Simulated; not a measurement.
Pressure against volume: TlBiTe$_{2}$

```cif
data_structure
_symmetry_space_group_name_H-M 'R-3m:H'
_symmetry_Int_Tables_number 166
_cell_length_a 4.5529
_cell_length_b 4.5529
_cell_length_c 23.8913
_cell_angle_alpha 90.000
_cell_angle_beta 90.000
_cell_angle_gamma 120.000
_cell_volume 428.89
loop_
_atom_site_label
_atom_site_type_symbol
_atom_site_symmetry_multiplicity
_atom_site_Wyckoff_symbol
_atom_site_fract_x
_atom_site_fract_y
_atom_site_fract_z
_atom_site_occupancy
Tl1 Tl 3 b 0.66667 0.33333 0.83333 1
Bi1 Bi 3 a 0.00000 0.00000 0.00000 1
Te1 Te 6 c 0.00000 0.00000 0.74066 1
```

The runs use the primitive cell with vectors (2.276, 1.314, 7.964), (-2.276, 1.314, 7.964), (0.000, -2.629, 7.964) Å, to which the k mesh refers.

The cell is the one relaxed in the Materials Project (mp-27438), not relaxed further here; entries there can be hypothetical.

Spin–orbit coupling is left out, though it moves levels of the heavy atoms by tenths of an eV or more.

Methods: DFT, PBEsol, all-electron LAPW, scalar-relativistic; DFT, PBEsol, PAW with the program's default frozen-core files, scalar-relativistic.

For LAPW: a Γ-centred 8×8×8 k mesh, Fermi–Dirac smearing of 0.03 eV, basis error target 0.5 meV/atom, no spin polarisation. PAW takes a cutoff of 420 eV at this cell (files made with PBE, cores remade for this functional). The runs share mesh, smearing and spin set-up. Plane-wave (PAW) pressures include the program's estimate of the Pulay term.

The cell above is scaled evenly, with fractional coordinates and shape held.

```json
{"V/V(cell)": "0.9600", "V (Å³/atom)": "34.311", "P, LAPW (GPa)": "-0.10", "P, PAW (GPa)": "-0.12", "gap on the k mesh, LAPW (eV)": "0.31", "free energy over the lowest listed, PAW (meV/atom)": "0.0"}
{"V/V(cell)": "0.9800", "V (Å³/atom)": "35.026", "P, LAPW (GPa)": "-0.93", "P, PAW (GPa)": "-0.94", "gap on the k mesh, LAPW (eV)": "0.34", "free energy over the lowest listed, PAW (meV/atom)": "2.4"}
{"V/V(cell)": "1.0000", "V (Å³/atom)": "35.741", "P, LAPW (GPa)": "-1.66", "P, PAW (GPa)": "-1.67", "gap on the k mesh, LAPW (eV)": "0.37", "free energy over the lowest listed, PAW (meV/atom)": "8.3"}
{"V/V(cell)": "1.0200", "V (Å³/atom)": "36.456", "P, LAPW (GPa)": "-2.31", "P, PAW (GPa)": "-2.32", "gap on the k mesh, LAPW (eV)": "0.39", "free energy over the lowest listed, PAW (meV/atom)": "17.2"}
{"V/V(cell)": "1.0400", "V (Å³/atom)": "37.170", "P, LAPW (GPa)": "-2.89", "P, PAW (GPa)": "-2.90", "gap on the k mesh, LAPW (eV)": "0.42", "free energy over the lowest listed, PAW (meV/atom)": "28.9"}
```

Cost: 10 timed runs behind this (inputs of 4 atoms) took 22 s to 3.4 min of wall time each (median 80 s), on one thread of Arm Neoverse V1 (where recorded). Some hosts were shared, and the program was a development build.
